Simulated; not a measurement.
# AlCu (P-1): equation of state

Aim: energy against volume of AlCu in PBE, for its equilibrium volume and stiffness.

Program: an electronic-structure code. These are calculated values, not measurements. Logs are shortened: lines on timing, memory, paths and dates and some standing lists are left out, and cuts for length are marked.

## Step 1: The structure

The typed cell holds 10 atoms: a = 4.056 Å, b = 6.315 Å, c = 6.325 Å, α = 65.49°, β = 71.36°, γ = 71.44°.

The cell comes from a database or a generator and needn't be the stable form of this composition.

## Step 2: Single point, PBE, 12.82 Å³/atom (volume scaled by 0.94)

input.yaml

```yaml
crystal:
  lattice:
    - [3.9729287747, 0.0, 0.0]
    - [1.9692664414, 5.8644506437, 0.0]
    - [1.9800418477, 2.0466684752, 5.5022088188]
  atoms:
    - { symbol: Cu, position: [0.10904642, 0.22745456, 0.55437464] }
    - { symbol: Cu, position: [0.89095358, 0.77254544, 0.44562536] }
    - { symbol: Cu, position: [0.26030279, 0.75849304, 0.72416837] }
    - { symbol: Cu, position: [0.73969721, 0.24150696, 0.27583163] }
    - { symbol: Cu, position: [0.0, 0.0, 0.0] }
    - { symbol: Al, position: [0.37683209, 0.00622908, 0.23940829] }
    - { symbol: Al, position: [0.62316791, 0.99377092, 0.76059171] }
    - { symbol: Al, position: [0.15485029, 0.53951644, 0.15042259] }
    - { symbol: Al, position: [0.84514971, 0.46048356, 0.84957741] }
    - { symbol: Al, position: [0.5, 0.5, 0.5] }
hamiltonian:
  xc: pbe
  pseudopotentials: { kind: paw }
kpoints:
  mp_grid: { grid: [7, 5, 5] }
scf:
  occupations: { method: fermi_dirac, width: 0.05 }
output:
  forces: true
  stress: true
  eigenvalues: true
```

Potentials or basis: built-in PAW.

Command:

```bash
$ dft run input.yaml --threads 4 --pin off --max-ram 11264MiB --backend cpu --events-out ev --progress --plain --runs-dir out
```

The program printed:

```text
Warning: RAYON_NUM_THREADS=4 ignored (pool sized by the plan → 4); use --threads N
Engine: dft, aarch64-unknown-linux-gnu
Pseudopotentials: kind: paw
Pseudopotential: Cu, paw, valence charge 19, recommended cutoff 420 eV (normal), Cu.paw
Pseudopotential: Al, paw, valence charge 3, recommended cutoff 420 eV (normal), Al.paw
Functional definition: PBE
  parameter kappa = 0.804
  parameter beta = 0.06672455060314922
  exchange = pbe_x(kappa = kappa, mu = beta*pi^2/3)
  correlation = pbe_c(beta = beta)
Crystal: 10 atoms, lattice volume = 128.196 Å³
Basis set: ecut = 420 eV, 2489 PW (Γ), exchange–correlation on 54×90×90 points (8 copies of the dense FFT grid, shifted against one another)
Bands: 66, of which v1, the nominal top of the filled ones, is band 55 counted from 1 (54 counted from 0)
Symmetry: 2 space group operations
Space group: P-1 (ITA 2), of the structure as read, at distance tolerance 5.0e-5 Å
k-points: 88 of 175
Non-local potential: Cu, projectors of the file, l = 0: 3, l = 1: 2, l = 2: 3, l = 3: 1
Non-local potential: Al, projectors of the file, l = 0: 2, l = 1: 2, l = 2: 1
PAW form: soft (Blöchl's): semilocal exchange-correlation on the pseudo side does not see the compensation charge
PAW one-centre angular grid: Cu, 590 points (default); XC on 64 Gauss nodes
PAW one-centre angular grid: Al, 110 points (default); XC on 64 Gauss nodes
Initial density: superposition of atomic densities (neutral atoms: chi_scale 0, normalization atom), corrected by the library's trained network
Initial wavefunctions: pseudopotential atomic-orbital guess
Functional: x = pbe(κ = 0.804, μ = 0.2195149727645171), c = pbe(β = 0.06672455060314922)
SCF iter   1: F=—  HF=-35815.091407 eV  |F-HF|=—  |Δ(HF+E_count)|=         —  Δρ=3.47e-3  dr2=1.29e-2  ethr=1.77e-3  ⟨swp⟩=6.4  Hψ=22918  notcnv=0  defer=107
preconditioner: auto → Kerker (q_TF=auto, 2.660 Å⁻¹)  [metal: Δε(μ)=0.058 eV  Ē_g=8.027 eV  σ=0.050 eV  W_gap=0.28  n_scr=46 (ndim 8)  ℏωp=27.4 eV  f_vac=0.000  D(μ)=1.74/eV (n_scr^D=6)]
SCF iter   2: F=—  HF=-35815.090269 eV  |F-HF|=—  |Δ(HF+E_count)|=   1.14e-3  Δρ=1.40e-3  dr2=3.06e-3  ethr=1.17e-5  ⟨swp⟩=2.0  Hψ=9286  notcnv=0  defer=218
SCF iter   3: F=—  HF=-35815.089955 eV  |F-HF|=—  |Δ(HF+E_count)|=   3.13e-4  Δρ=9.43e-4  dr2=1.55e-3  ethr=2.78e-6  ⟨swp⟩=2.1  Hψ=7673  notcnv=0  defer=218
SCF iter   4: F=—  HF=-35815.089721 eV  |F-HF|=—  |Δ(HF+E_count)|=   2.35e-4  Δρ=1.97e-4  dr2=1.44e-4  ethr=1.41e-6  ⟨swp⟩=2.5  Hψ=7997  notcnv=0  defer=218
SCF iter   5: F=—  HF=-35815.089706 eV  |F-HF|=—  |Δ(HF+E_count)|=   1.44e-5  Δρ=2.46e-4  dr2=5.55e-5  ethr=1.31e-7  ⟨swp⟩=2.1  Hψ=7995  notcnv=0  defer=218
SCF iter   6: F=—  HF=-35815.089707 eV  |F-HF|=—  |Δ(HF+E_count)|=   8.00e-7  Δρ=1.25e-4  dr2=1.30e-5  ethr=5.04e-8  ⟨swp⟩=2.0  Hψ=9486  notcnv=0  defer=218
SCF iter   7: F=—  HF=-35815.089706 eV  |F-HF|=—  |Δ(HF+E_count)|=   1.13e-6  Δρ=3.33e-5  dr2=1.68e-6  ethr=1.18e-8  ⟨swp⟩=2.0  Hψ=7665  notcnv=0  defer=218
SCF iter   8: F=—  HF=-35815.089706 eV  |F-HF|=—  |Δ(HF+E_count)|=   8.81e-8  Δρ=8.50e-6  dr2=1.08e-7  ethr=1.52e-9  ⟨swp⟩=2.2  Hψ=8159  notcnv=0  defer=218
SCF iter   9: F=-35815.089706 eV  HF=-35815.089706 eV  |F-HF|=1.45e-8  |Δ(HF+E_count)|=   1.17e-8  Δρ=3.83e-6  dr2=1.65e-8  ethr=9.09e-11  ⟨swp⟩=9.4  Hψ=23111  notcnv=0
SCF 1 converged in 9 iterations: F = -35815.089706 eV  dr2 = 1.65e-8
SCF converged after 9 iterations
Free energy (F): -35815.089706 eV
Harris-Foulkes:  -35815.089706 eV  (|F-HF|=1.45e-8)
Internal energy: -35815.074949 eV  (E = F + TS)
E sigma→0 (E₀):  -35815.082328 eV
Entropy (-TS):   -0.014756 eV (-1.476 meV/atom)
Fermi energy:    13.507017 eV
--- Per-component energies (eV) ---
  E_band       = -2119.734200
  E_kinetic    = 1629.788879
  E_local      = -27681.090427  (includes V_loc(G=0)·N_el)
  E_nonlocal   = 1974.793705
  E_hartree    = 12465.827027
  E_xc         = -658.764659
  E_vxc        = -739.189824  (∫ρ·V_xc dr)
  E_paw        = -10628.818121  (= ΣΔE_a)
  E_vpaw       = -2235.678883  (= ΣTr[D̂ρ^β])
  E_aug_tail   = 0.001337  (compensation charges beyond the density's cutoff)
  E_ewald      = -12916.812689
  E_smearing   = -0.014756  (= −TS)
  E_closure    = -0.000000  (closes the sum)
  Σ components = -35815.089706   (vs F -35815.089706, Δ=0.00e0)
--- Forces (eV/Å), atoms counted from 1 ---
  atom   1  Cu    -0.00290057     0.04512488    -0.02268271
  atom   2  Cu     0.00290057    -0.04512488     0.02268271
  atom   3  Cu    -0.05493917     0.02955722     0.00195259
  atom   4  Cu     0.05493917    -0.02955722    -0.00195259
  atom   5  Cu     0.00000000     0.00000000     0.00000000
  atom   6  Al    -0.00161962    -0.01256544    -0.14003368
  atom   7  Al     0.00161962     0.01256544     0.14003368
  atom   8  Al    -0.01353393    -0.00207126    -0.12426123
  atom   9  Al     0.01353393     0.00207126     0.12426123
  atom  10  Al     0.00000000     0.00000000     0.00000000
  max |Σ_I F_I| component: 0.00e0 eV/Å
--- Stress (GPa, compression-positive) ---
       14.391945       0.177446      -0.198205
        0.177446      12.979389       0.402831
       -0.198205       0.402831      13.399061
  P = ⅓ Tr σ = 13.5901 GPa (135.901 kbar)
--- Band table (eV; the first three rows and the last of 88) ---
  k-point 0: bands = ["-100.6239", "-100.6238", "-100.5409", "-100.5408", "-100.4570", "-58.0166", "-58.0145", "-57.9745", "-57.9731", "-57.9602", "-57.9595", "-57.9234", "-57.9218", "-57.9044", "-57.8996", "-57.8743", "-57.8737", "-57.8677", "-57.7924", "-57.7722", "1.9331", "6.2284", "6.3360", "6.4232", "6.6481", "7.4104", "7.4630", "8.0133", "8.0873", "8.2912", "8.3574", "8.4586", "8.4886", "8.5679", "8.7317", "8.8960", "8.9821", "8.9830", "9.0826", "9.1097", "9.3164", "9.3458", "9.4610", "9.5255", "9.6122", "9.6663", "9.9324", "9.9929", "10.3029", "10.5330", "10.6546", "11.0596", "12.8377", "13.1736", "14.4068", "14.7368", "14.9312", "15.5656", "15.5918", "15.8210", "17.0030", "17.6927", "19.7889", "19.8969", "20.0166", "20.1649"]
  k-point 1: bands = ["-100.6239", "-100.6238", "-100.5409", "-100.5408", "-100.4570", "-58.0172", "-58.0141", "-57.9746", "-57.9731", "-57.9602", "-57.9594", "-57.9233", "-57.9218", "-57.9045", "-57.8993", "-57.8746", "-57.8735", "-57.8677", "-57.7926", "-57.7721", "2.1252", "5.0137", "5.9822", "6.7009", "7.1092", "7.5506", "7.7607", "8.0639", "8.1622", "8.3421", "8.4524", "8.4925", "8.4967", "8.5120", "8.7195", "8.8015", "8.8136", "8.9220", "9.1944", "9.3032", "9.3260", "9.3298", "9.5507", "9.6433", "9.6900", "9.7372", "9.8873", "9.9317", "10.2331", "10.5164", "11.0221", "11.6601", "12.4490", "13.4054", "13.7145", "14.2360", "14.7281", "15.5419", "15.7781", "16.5249", "17.4406", "17.9087", "18.4938", "18.5423", "19.1446", "19.3951"]
  k-point 2: bands = ["-100.6239", "-100.6238", "-100.5409", "-100.5408", "-100.4570", "-58.0178", "-58.0137", "-57.9746", "-57.9731", "-57.9602", "-57.9593", "-57.9232", "-57.9219", "-57.9047", "-57.8988", "-57.8749", "-57.8733", "-57.8677", "-57.7930", "-57.7720", "2.6596", "3.8129", "5.7699", "6.4330", "7.5153", "7.7110", "7.8705", "8.2027", "8.3793", "8.3899", "8.4350", "8.4623", "8.5153", "8.5507", "8.6605", "8.7176", "8.8322", "8.9447", "9.1259", "9.2922", "9.4315", "9.5326", "9.5823", "9.6773", "9.7714", "9.8071", "9.9345", "9.9395", "10.1680", "10.5070", "12.2676", "12.3585", "12.5760", "12.8254", "12.8519", "14.5638", "15.2533", "15.2647", "15.4363", "15.6384", "16.7537", "16.8856", "17.9129", "18.0951", "19.4507", "19.6048"]
  k-point 87: bands = ["-100.6238", "-100.6238", "-100.5410", "-100.5408", "-100.4570", "-58.0184", "-58.0152", "-57.9716", "-57.9712", "-57.9614", "-57.9612", "-57.9245", "-57.9242", "-57.9028", "-57.8986", "-57.8742", "-57.8726", "-57.8678", "-57.7927", "-57.7720", "4.6531", "4.9760", "5.6121", "6.4132", "6.6436", "7.5635", "7.7387", "7.9837", "8.0887", "8.2523", "8.4108", "8.5480", "8.6073", "8.7240", "8.7714", "8.9794", "9.0821", "9.1261", "9.1578", "9.1808", "9.2747", "9.3681", "9.4233", "9.5951", "9.6606", "9.7774", "9.8166", "9.8732", "9.9120", "9.9680", "10.6624", "10.9353", "11.2742", "11.5220", "12.1525", "12.4995", "13.8609", "14.9691", "15.8885", "16.0193", "17.5023", "18.4372", "18.7684", "18.9833", "19.3300", "19.6846"]
```

Run time: 13 s. Hardware: 4 threads of Arm Neoverse V1, shared host; peak memory 0.84 GiB.

Results:

```
Free energy            : -35815.0897 eV
Pressure               : 13.6 GPa
Largest force          : 0.141 eV/Å
Band gap on the k mesh : none (metal or under the smearing width)
```

## Step 3: Single point, PBE, 13.09 Å³/atom (volume scaled by 0.96)

Edit input.yaml of step 2 so:

```diff
@@ -2,5 +2,5 @@
   lattice:
-    - [3.9729287747, 0.0, 0.0]
-    - [1.9692664414, 5.8644506437, 0.0]
-    - [1.9800418477, 2.0466684752, 5.5022088188]
+    - [4.0009080682, 0.0, 0.0]
+    - [1.9831349719, 5.9057509526, 0.0]
+    - [1.9939862638, 2.0610821084, 5.5409580449]
   atoms:
```

Potentials or basis: built-in PAW.

Command:

```bash
$ dft run input.yaml --threads 4 --pin off --max-ram 11264MiB --backend cpu --events-out ev --progress --plain --runs-dir out
```

Run time: 12 s. Hardware: 4 threads of Arm Neoverse V1, shared host; peak memory 0.85 GiB.

Results (log left out):

```
Free energy            : -35815.2907 eV
Pressure               : 10.1 GPa
Largest force          : 0.116 eV/Å
Band gap on the k mesh : none (metal or under the smearing width)
```

## Step 4: Single point, PBE, 13.37 Å³/atom (volume scaled by 0.98)

Edit input.yaml of step 3 so:

```diff
@@ -2,5 +2,5 @@
   lattice:
-    - [4.0009080682, 0.0, 0.0]
-    - [1.9831349719, 5.9057509526, 0.0]
-    - [1.9939862638, 2.0610821084, 5.5409580449]
+    - [4.0285014096, 0.0, 0.0]
+    - [1.996812197, 5.9464815566, 0.0]
+    - [2.0077383278, 2.075296917, 5.5791727562]
   atoms:
@@ -27 +27,5 @@
   eigenvalues: true
+  write_density: true
+  write_potential: true
+  elf: true
+  volumetric_format: npy
```

Command:

```bash
$ dft run input.yaml --threads 4 --pin off --max-ram 11264MiB --backend cpu --events-out ev --progress --plain --runs-dir out
```

Run time: 19 s. Hardware: 4 threads of Arm Neoverse V1, shared host; peak memory 0.86 GiB.

It converged, with:

* Free energy: -35815.4354 eV
* Pressure: 7.0 GPa
* Largest force: 0.093 eV/Å
* Band gap on the k mesh: none (metal or under the smearing width)

## Step 5: Single point, PBE, 13.64 Å³/atom

Edit input.yaml of step 4 so:

```diff
@@ -2,5 +2,5 @@
   lattice:
-    - [4.0285014096, 0.0, 0.0]
-    - [1.996812197, 5.9464815566, 0.0]
-    - [2.0077383278, 2.075296917, 5.5791727562]
+    - [4.0557218394, 0.0, 0.0]
+    - [2.0103045806, 5.9866617049, 0.0]
+    - [2.0213045388, 2.0893196188, 5.616871013]
   atoms:
@@ -27,5 +27 @@
   eigenvalues: true
-  write_density: true
-  write_potential: true
-  elf: true
-  volumetric_format: npy
```

Command:

```bash
$ dft run input.yaml --threads 4 --pin off --max-ram 11264MiB --backend cpu --events-out ev --progress --plain --runs-dir out
```

Run time: 14 s. Hardware: 4 threads of Arm Neoverse V1, shared host; peak memory 0.87 GiB.

The run converged. Its results:

- Free energy: -35815.5293 eV
- Pressure: 4.1 GPa
- Largest force: 0.073 eV/Å
- Band gap on the k mesh: none (metal or under the smearing width)

## Step 6: Single point, PBE, 13.91 Å³/atom (volume scaled by 1.02)

Edit input.yaml of step 5 so:

```diff
@@ -2,5 +2,5 @@
   lattice:
-    - [4.0557218394, 0.0, 0.0]
-    - [2.0103045806, 5.9866617049, 0.0]
-    - [2.0213045388, 2.0893196188, 5.616871013]
+    - [4.0825817072, 0.0, 0.0]
+    - [2.023618244, 6.0263096266, 0.0]
+    - [2.0346910517, 2.1031565758, 5.6540699184]
   atoms:
```

Potentials or basis: built-in PAW.

Command:

```bash
$ dft run input.yaml --threads 4 --pin off --max-ram 11264MiB --backend cpu --events-out ev --progress --plain --runs-dir out
```

It took 15 s on 4 threads of Arm Neoverse V1, shared host; peak memory 0.88 GiB.

The run converged. Its results:

* Free energy: -35815.5778 eV
* Pressure: 1.6 GPa
* Largest force: 0.056 eV/Å
* Band gap on the k mesh: none (metal or under the smearing width)

## Step 7: Single point, PBE, 14.18 Å³/atom (volume scaled by 1.04)

Edit input.yaml of step 6 so:

```diff
@@ -2,5 +2,5 @@
   lattice:
-    - [4.0825817072, 0.0, 0.0]
-    - [2.023618244, 6.0263096266, 0.0]
-    - [2.0346910517, 2.1031565758, 5.6540699184]
+    - [4.1090927209, 0.0, 0.0]
+    - [2.0367589904, 6.0654426038, 0.0]
+    - [2.0479037015, 2.1168138194, 5.6907856869]
   atoms:
@@ -27 +27,5 @@
   eigenvalues: true
+  write_density: true
+  write_potential: true
+  elf: true
+  volumetric_format: npy
```

Command:

```bash
$ dft run input.yaml --threads 4 --pin off --max-ram 11264MiB --backend cpu --events-out ev --progress --plain --runs-dir out
```

Wall time 21 s (4 threads of Arm Neoverse V1, shared host); peak memory 0.9 GiB.

Results (log left out):

| Item | Value |
| --- | --- |
| Free energy | -35815.5856 eV |
| Pressure | -0.7 GPa |
| Largest force | 0.058 eV/Å |
| Band gap on the k mesh | none (metal or under the smearing width) |

(Continued in part 2 of 2.)
